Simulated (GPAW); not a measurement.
Wanted: an ASE script for a GPAW 26.7.0 run.

| Property | Result |
| --- | --- |
| Task | equation of state |
| Functional | RPBE |
| Potentials or basis | the program's PAW data sets (release 1.2.1) made for this functional |
| Cutoff | 600 eV |
| Basis | pw |
| k mesh | 8 × 8 × 8 |
| Occupations | fermi-dirac, width 0.05 eV |
| Spin | no spin polarisation |
| Maxiter | 150 |
| Eos scales | [0.94, 0.96, 0.98, 1.0, 1.02, 1.04, 1.06] |

The structure of GaAs lies in GaAs.xyz:

```xyz
2
Lattice="0.0000000000 2.8268500000 2.8268500000 2.8268500000 0.0000000000 2.8268500000 2.8268500000 2.8268500000 0.0000000000" Properties=species:S:1:pos:R:3 pbc="T T T"
As     4.2402750000      4.2402750000      4.2402750000
Ga     0.0000000000      0.0000000000      0.0000000000
```

One way to write it, as run:

run.py

```python
from ase.eos import EquationOfState
from ase.io import Trajectory, read
from ase.units import GPa
from gpaw import GPAW, PW

atoms = read('GaAs.xyz')

traj = Trajectory('eos.traj', 'w')
volumes, energies = [], []
for x in [0.94, 0.96, 0.98, 1.0, 1.02, 1.04, 1.06]:
    a = atoms.copy()
    a.set_cell(atoms.cell * x**(1 / 3), scale_atoms=True)
    calc = GPAW(mode=PW(600),
                xc='RPBE',
                kpts={'size': (8, 8, 8), 'gamma': True},
                occupations={'name': 'fermi-dirac', 'width': 0.05},
                nbands=11,
                convergence={'density': 1e-05, 'energy': 1e-05},
                maxiter=150,
                txt=f'eos-{x:.2f}.txt')
    a.calc = calc
    energies.append(a.get_potential_energy(force_consistent=True))
    volumes.append(a.get_volume())
    p = -a.get_stress()[:3].mean() / GPa
    calc.write(f'eos-{x:.2f}.gpw')
    traj.write(a)
    print(f'{x:.2f} {volumes[-1]:10.4f} A^3 {energies[-1]:14.6f} eV {p:9.3f} GPa', flush=True)

v0, e0, B = EquationOfState(volumes, energies, eos='birchmurnaghan').fit()
print(f'V0 = {v0:.4f} A^3, E0 = {e0:.6f} eV, B0 = {B / GPa:.2f} GPa')
```

Potentials or basis: the program's PAW data sets (release 1.2.1) made for this functional, pw.

Run with:

```sh
$ OMP_NUM_THREADS=1 python run.py
```

It gave:

```yaml
Equilibrium_volume: "24.70 Å³/atom (rough: see the caveat)"
Bulk_modulus: 58 GPa (rough)
```

Caveat: the minimum lies near or beyond the end of the volumes run.

Run time: 73 s on 1 thread of Arm Neoverse V1, on a shared host, peak memory 0.22 GiB.
